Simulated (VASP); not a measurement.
# AlN: how does this run end? (non-resonant Raman activities)

AlN, P6_3mc (no. 186), 4 atoms in the cell. PBEsol, non-resonant Raman activities; PAW potentials Al, N (PBE set).

INCAR.step1:
```
SYSTEM = AlN
PREC = Accurate
ENCUT = 460
EDIFF = 1E-4
ISMEAR = 0
SIGMA = 0.02
LREAL = .False.
LASPH = .True.
ALGO = Normal
NELM = 120
LWAVE = .False.
LCHARG = .False.
GGA = PS
LEPSILON = .True.
KPAR = 4
IBRION = 8
NSW = 1
```

INCAR.step2, as INCAR.step1 but for:
```
- IBRION = 8
- NSW = 1
```

KPOINTS:
```
Automatic mesh
0
Gamma
  8 8 4
  0 0 0
```

POSCAR.step1:
```
AlN
1.0
    3.1132604146      0.0000000000      0.0000000000
   -1.5566302073      2.6961626077      0.0000000000
    0.0000000000      0.0000000000      4.9824753376
Al N
2 2
Direct
    0.6666666667      0.3333333333      0.4990004847
    0.3333333333      0.6666666667      0.9990004847
    0.6666666667      0.3333333333      0.8809995153
    0.3333333333      0.6666666667      0.3809995153
```

POSCAR.step2:
```
AlN
 1.0000000000000000
     3.1132604146465939    0.0000000000000000    0.0000000000000000
    -1.5566302073232969    2.6961626076994727    0.0000000000000000
     0.0000000000000000    0.0000000000000000    4.9824753376386726
 Al  N
   2   2
Direct
  0.6666666667000030  0.3333333332999969  0.4990000700685056
  0.3333333332999969  0.6666666667000029  0.9990008993689786
  0.6666666667000030  0.3333333332999969  0.8810184665001758
  0.3333333332999969  0.6666666667000029  0.3809805640623449
```

POSCAR.step3:
```
AlN
 1.0000000000000000
     3.1132604146465939    0.0000000000000000    0.0000000000000000
    -1.5566302073232969    2.6961626076994727    0.0000000000000000
     0.0000000000000000    0.0000000000000000    4.9824753376386726
 Al  N
   2   2
Direct
  0.6666666667000030  0.3333333332999969  0.4990008993689785
  0.3333333332999969  0.6666666667000029  0.9990000700685056
  0.6666666667000030  0.3333333332999969  0.8809805640623449
  0.3333333332999969  0.6666666667000029  0.3810184665001760
```

POSCAR.step4:
```
AlN
 1.0000000000000000
     3.1132604146465939    0.0000000000000000    0.0000000000000000
    -1.5566302073232969    2.6961626076994727    0.0000000000000000
     0.0000000000000000    0.0000000000000000    4.9824753376386726
 Al  N
   2   2
Direct
  0.6666538664155197  0.3333333332999969  0.4990004847187420
  0.3333205330155137  0.6666666667000029  0.9990004847187421
  0.6666912658358948  0.3333333333495478  0.8809995152812604
  0.3333579324358887  0.6666666667495538  0.3809995152812604
```

POSCAR.step5:
```
AlN
 1.0000000000000000
     3.1132604146465939    0.0000000000000000    0.0000000000000000
    -1.5566302073232969    2.6961626076994727    0.0000000000000000
     0.0000000000000000    0.0000000000000000    4.9824753376386726
 Al  N
   2   2
Direct
  0.6666794669844862  0.3333333332999969  0.4990004847187420
  0.3333461335844802  0.6666666667000029  0.9990004847187421
  0.6666420675641112  0.3333333332504461  0.8809995152812604
  0.3333087341641051  0.6666666666504519  0.3809995152812604
```

POSCAR.step6:
```
AlN
 1.0000000000000000
     3.1132604146465939    0.0000000000000000    0.0000000000000000
    -1.5566302073232969    2.6961626076994727    0.0000000000000000
     0.0000000000000000    0.0000000000000000    4.9824753376386726
 Al  N
   2   2
Direct
  0.6666592764523109  0.3333185528046128  0.4990004847187420
  0.3333259430523049  0.6666518862046188  0.9990004847187421
  0.6666808689605153  0.3333617379068465  0.8809995152812604
  0.3333475355605094  0.6666950713068525  0.3809995152812604
```

POSCAR.step7:
```
AlN
 1.0000000000000000
     3.1132604146465939    0.0000000000000000    0.0000000000000000
    -1.5566302073232969    2.6961626076994727    0.0000000000000000
     0.0000000000000000    0.0000000000000000    4.9824753376386726
 Al  N
   2   2
Direct
  0.6666740569476950  0.3333481137953810  0.4990004847187420
  0.3333407235476890  0.6666814471953870  0.9990004847187421
  0.6666524644394906  0.3333049286931474  0.8809995152812604
  0.3333191310394845  0.6666382620931534  0.3809995152812604
```

POSCAR.step8:
```
AlN
 1.0000000000000000
     3.1132604146465939    0.0000000000000000    0.0000000000000000
    -1.5566302073232969    2.6961626076994727    0.0000000000000000
     0.0000000000000000    0.0000000000000000    4.9824753376386726
 Al  N
   2   2
Direct
  0.6666548545759340  0.3333333332999969  0.4990004847187420
  0.3333451454240658  0.6666666667000029  0.9990004847187421
  0.6666411330863371  0.3333333333056937  0.8809995152812604
  0.3333588669136629  0.6666666666943062  0.3809995152812604
```

POSCAR.step9:
```
AlN
 1.0000000000000000
     3.1132604146465939    0.0000000000000000    0.0000000000000000
    -1.5566302073232969    2.6961626076994727    0.0000000000000000
     0.0000000000000000    0.0000000000000000    4.9824753376386726
 Al  N
   2   2
Direct
  0.6666784788240717  0.3333333332999969  0.4990004847187420
  0.3333215211759280  0.6666666667000029  0.9990004847187421
  0.6666922003136688  0.3333333332943002  0.8809995152812604
  0.3333077996863311  0.6666666667056996  0.3809995152812604
```

POSCAR.step10:
```
AlN
 1.0000000000000000
     3.1132604146465939    0.0000000000000000    0.0000000000000000
    -1.5566302073232969    2.6961626076994727    0.0000000000000000
     0.0000000000000000    0.0000000000000000    4.9824753376386726
 Al  N
   2   2
Direct
  0.6666598469669922  0.3333196938339753  0.4990004847187420
  0.3333401530330077  0.6666803061660246  0.9990004847187421
  0.6666519248547016  0.3333038496192613  0.8809995152812604
  0.3333480751452982  0.6666961503807385  0.3809995152812604
```

POSCAR.step11:
```
AlN
 1.0000000000000000
     3.1132604146465939    0.0000000000000000    0.0000000000000000
    -1.5566302073232969    2.6961626076994727    0.0000000000000000
     0.0000000000000000    0.0000000000000000    4.9824753376386726
 Al  N
   2   2
Direct
  0.6666734864330137  0.3333469727660186  0.4990004847187420
  0.3333265135669861  0.6666530272339812  0.9990004847187421
  0.6666814085453043  0.3333628169807325  0.8809995152812604
  0.3333185914546957  0.6666371830192673  0.3809995152812604
```

POSCAR.step12:
```
AlN
 1.0000000000000000
     3.1132604146465939    0.0000000000000000    0.0000000000000000
    -1.5566302073232969    2.6961626076994727    0.0000000000000000
     0.0000000000000000    0.0000000000000000    4.9824753376386726
 Al  N
   2   2
Direct
  0.6666666667000030  0.3333333332999969  0.4989925375102480
  0.3333333332999969  0.6666666667000029  0.9989925375102481
  0.6666666667000030  0.3333333332999969  0.8810149366737333
  0.3333333332999969  0.6666666667000029  0.3810149366737333
```

POSCAR.step13:
```
AlN
 1.0000000000000000
     3.1132604146465939    0.0000000000000000    0.0000000000000000
    -1.5566302073232969    2.6961626076994727    0.0000000000000000
     0.0000000000000000    0.0000000000000000    4.9824753376386726
 Al  N
   2   2
Direct
  0.6666666667000030  0.3333333332999969  0.4990084319272362
  0.3333333332999969  0.6666666667000029  0.9990084319272362
  0.6666666667000030  0.3333333332999969  0.8809840938887874
  0.3333333332999969  0.6666666667000029  0.3809840938887875
```

POSCAR.step14:
```
AlN
 1.0000000000000000
     3.1132604146465939    0.0000000000000000    0.0000000000000000
    -1.5566302073232969    2.6961626076994727    0.0000000000000000
     0.0000000000000000    0.0000000000000000    4.9824753376386726
 Al  N
   2   2
Direct
  0.6666666667000030  0.3333333332999969  0.4990141392362258
  0.3333333332999969  0.6666666667000029  0.9989868302012583
  0.6666666667000030  0.3333333332999969  0.8810000907777883
  0.3333333332999969  0.6666666667000029  0.3809989397847324
```

POSCAR.step15:
```
AlN
 1.0000000000000000
     3.1132604146465939    0.0000000000000000    0.0000000000000000
    -1.5566302073232969    2.6961626076994727    0.0000000000000000
     0.0000000000000000    0.0000000000000000    4.9824753376386726
 Al  N
   2   2
Direct
  0.6666666667000030  0.3333333332999969  0.4989868302012583
  0.3333333332999969  0.6666666667000029  0.9990141392362260
  0.6666666667000030  0.3333333332999969  0.8809989397847324
  0.3333333332999969  0.6666666667000029  0.3810000907777885
```

POSCAR.step16:
```
AlN
 1.0000000000000000
     3.1132604146465939    0.0000000000000000    0.0000000000000000
    -1.5566302073232969    2.6961626076994727    0.0000000000000000
     0.0000000000000000    0.0000000000000000    4.9824753376386726
 Al  N
   2   2
Direct
  0.6666482695079979  0.3333333332999969  0.4990004847187420
  0.3333517304920018  0.6666666667000029  0.9990004847187421
  0.6666830608383874  0.3333333332853663  0.8809995152812604
  0.3333169391616125  0.6666666667146336  0.3809995152812604
```

3 further input files aren't shown.

Commands (each step's output is kept before the next begins):
```
cat potpaw_PBE.64/Al/POTCAR potpaw_PBE.64/N/POTCAR > POTCAR
cp INCAR.step1 INCAR
cp POSCAR.step1 POSCAR
mpirun -np 4 vasp_std > vasp.out
rm WAVECAR CHG
cp INCAR.step2 INCAR
cp POSCAR.step2 POSCAR
mpirun -np 4 vasp_std > vasp.out
rm WAVECAR CHG
cp POSCAR.step3 POSCAR
mpirun -np 4 vasp_std > vasp.out
rm WAVECAR CHG
cp POSCAR.step4 POSCAR
mpirun -np 4 vasp_std > vasp.out
rm WAVECAR CHG
cp POSCAR.step5 POSCAR
mpirun -np 4 vasp_std > vasp.out
rm WAVECAR CHG
cp POSCAR.step6 POSCAR
mpirun -np 4 vasp_std > vasp.out
rm WAVECAR CHG
cp POSCAR.step7 POSCAR
mpirun -np 4 vasp_std > vasp.out
rm WAVECAR CHG
cp POSCAR.step8 POSCAR
mpirun -np 4 vasp_std > vasp.out
rm WAVECAR CHG
cp POSCAR.step9 POSCAR
mpirun -np 4 vasp_std > vasp.out
rm WAVECAR CHG
cp POSCAR.step10 POSCAR
mpirun -np 4 vasp_std > vasp.out
rm WAVECAR CHG
cp POSCAR.step11 POSCAR
mpirun -np 4 vasp_std > vasp.out
rm WAVECAR CHG
cp POSCAR.step12 POSCAR
mpirun -np 4 vasp_std > vasp.out
rm WAVECAR CHG
cp POSCAR.step13 POSCAR
mpirun -np 4 vasp_std > vasp.out
rm WAVECAR CHG
cp POSCAR.step14 POSCAR
mpirun -np 4 vasp_std > vasp.out
rm WAVECAR CHG
cp POSCAR.step15 POSCAR
mpirun -np 4 vasp_std > vasp.out
rm WAVECAR CHG
cp POSCAR.step16 POSCAR
mpirun -np 4 vasp_std > vasp.out
rm WAVECAR CHG
cp POSCAR.step17 POSCAR
mpirun -np 4 vasp_std > vasp.out
rm WAVECAR CHG
cp POSCAR.step18 POSCAR
mpirun -np 4 vasp_std > vasp.out
rm WAVECAR CHG
cp POSCAR.step19 POSCAR
mpirun -np 4 vasp_std > vasp.out
```

## Answer

The run ends normally, but its results are wrong: activities off by up to 13 % of the largest value.

Cause: step along the mode below the noise of the tensor.

Step along each mode (Å·amu^½): 0.0005 becomes 0.05.

Changes that mend it:
```
(all steps)
- EDIFF = 0.0001
+ EDIFF = 1e-07
(POSCAR.step10)
-  0.6666598469669922  0.3333196938339753  0.4990004847187420
-  0.3333401530330077  0.6666803061660246  0.9990004847187421
-  0.6666519248547016  0.3333038496192613  0.8809995152812604
-  0.3333480751452982  0.6666961503807385  0.3809995152812604
+  0.6659832102899812  0.3319664204799533  0.4990004847187420
+  0.3340167897100187  0.6680335795200465  0.9990004847187421
+  0.6651938063258360  0.3303876125516632  0.8809995152812604
+  0.3348061936741639  0.6696123874483367  0.3809995152812604
(POSCAR.step11)
-  0.6666734864330137  0.3333469727660186  0.4990004847187420
-  0.3333265135669861  0.6666530272339812  0.9990004847187421
-  0.6666814085453043  0.3333628169807325  0.8809995152812604
-  0.3333185914546957  0.6666371830192673  0.3809995152812604
+  0.6673501231100247  0.3347002461200406  0.4990004847187420
+  0.3326498768899752  0.6652997538799593  0.9990004847187421
+  0.6681395270741699  0.3362790540483307  0.8809995152812604
+  0.3318604729258300  0.6637209459516691  0.3809995152812604
(POSCAR.step12)
-  0.6666666667000030  0.3333333332999969  0.4989925375102480
-  0.3333333332999969  0.6666666667000029  0.9989925375102481
-  0.6666666667000030  0.3333333332999969  0.8810149366737333
-  0.3333333332999969  0.6666666667000029  0.3810149366737333
+  0.6666666667000030  0.3333333332999969  0.4982017299985182
+  0.3333333332999969  0.6666666667000029  0.9982017299985183
+  0.6666666667000030  0.3333333332999969  0.8825376325148945
+  0.3333333332999969  0.6666666667000029  0.3825376325148945
(POSCAR.step13)
-  0.6666666667000030  0.3333333332999969  0.4990084319272362
-  0.3333333332999969  0.6666666667000029  0.9990084319272362
-  0.6666666667000030  0.3333333332999969  0.8809840938887874
-  0.3333333332999969  0.6666666667000029  0.3809840938887875
+  0.6666666667000030  0.3333333332999969  0.4997992394389659
+  0.3333333332999969  0.6666666667000029  0.9997992394389659
+  0.6666666667000030  0.3333333332999969  0.8794613980476264
+  0.3333333332999969  0.6666666667000029  0.3794613980476264
(POSCAR.step14)
-  0.6666666667000030  0.3333333332999969  0.4990141392362258
-  0.3333333332999969  0.6666666667000029  0.9989868302012583
-  0.6666666667000030  0.3333333332999969  0.8810000907777883
-  0.3333333332999969  0.6666666667000029  0.3809989397847324
+  0.6666666667000030  0.3333333332999969  0.4976346040818015
+  0.3333333332999969  0.6666666667000029  1.0003663653556827
+  0.6666666667000030  0.3333333332999969  0.8809670764004133
+  0.3333333332999969  0.6666666667000029  0.3810319541621076
(POSCAR.step15)
-  0.6666666667000030  0.3333333332999969  0.4989868302012583
-  0.3333333332999969  0.6666666667000029  0.9990141392362260
-  0.6666666667000030  0.3333333332999969  0.8809989397847324
-  0.3333333332999969  0.6666666667000029  0.3810000907777885
+  0.6666666667000030  0.3333333332999969  0.5003663653556826
+  0.3333333332999969  0.6666666667000029  0.9976346040818016
+  0.6666666667000030  0.3333333332999969  0.8810319541621074
+  0.3333333332999969  0.6666666667000029  0.3809670764004132
(POSCAR.step16)
-  0.6666482695079979  0.3333333332999969  0.4990004847187420
-  0.3333517304920018  0.6666666667000029  0.9990004847187421
[... 64 lines left out ...]
-  0.3333087341641051  0.6666666666504519  0.3809995152812604
+  0.6679447715630703  0.3333333332999969  0.4990004847187420
+  0.3346114381630642  0.6666666667000029  0.9990004847187421
+  0.6642048277530582  0.3333333294566679  0.8809995152812604
+  0.3308714943530521  0.6666666628566739  0.3809995152812604
(POSCAR.step6)
-  0.6666592764523109  0.3333185528046128  0.4990004847187420
-  0.3333259430523049  0.6666518862046188  0.9990004847187421
-  0.6666808689605153  0.3333617379068465  0.8809995152812604
-  0.3333475355605094  0.6666950713068525  0.3809995152812604
+  0.6659287525132638  0.3318575049265184  0.4990004847187420
+  0.3325954191132577  0.6651908383265244  0.9990004847187421
+  0.6680880056408188  0.3361760178384700  0.8809995152812604
+  0.3347546722408128  0.6695093512384759  0.3809995152812604
(POSCAR.step7)
-  0.6666740569476950  0.3333481137953810  0.4990004847187420
-  0.3333407235476890  0.6666814471953870  0.9990004847187421
-  0.6666524644394906  0.3333049286931474  0.8809995152812604
-  0.3333191310394845  0.6666382620931534  0.3809995152812604
+  0.6674045808867421  0.3348091616734755  0.4990004847187420
+  0.3340712474867362  0.6681424950734814  0.9990004847187421
+  0.6652453277591871  0.3304906487615239  0.8809995152812604
+  0.3319119943591810  0.6638239821615298  0.3809995152812604
(POSCAR.step8)
-  0.6666548545759340  0.3333333332999969  0.4990004847187420
-  0.3333451454240658  0.6666666667000029  0.9990004847187421
-  0.6666411330863371  0.3333333333056937  0.8809995152812604
-  0.3333588669136629  0.6666666666943062  0.3809995152812604
+  0.6654828854730782  0.3333333332999969  0.4990004847187420
+  0.3345171145269217  0.6666666667000029  0.9990004847187421
+  0.6641155976994728  0.3333333332999969  0.8809995152812604
+  0.3358844023005269  0.6666666667000029  0.3809995152812604
(POSCAR.step9)
-  0.6666784788240717  0.3333333332999969  0.4990004847187420
-  0.3333215211759280  0.6666666667000029  0.9990004847187421
-  0.6666922003136688  0.3333333332943002  0.8809995152812604
-  0.3333077996863311  0.6666666667056996  0.3809995152812604
+  0.6678504479269277  0.3333333332999969  0.4990004847187420
+  0.3321495520730722  0.6666666667000029  0.9990004847187421
+  0.6692177357005329  0.3333333332999969  0.8809995152812604
+  0.3307822642994669  0.6666666667000029  0.3809995152812604
```

The working inputs serve as the yardstick here. Their own meshes and cutoffs needn't be converged.

Time and hardware: 3 timed runs behind this (inputs of 4 atoms) needed 19 min to 3.9 h of wall time each, on 4 MPI ranks of Intel Xeon Platinum 8259CL (Skylake/Cascade Lake). Among them: PBEsol relaxation, 3.9 h. The hosts were shared with other jobs.
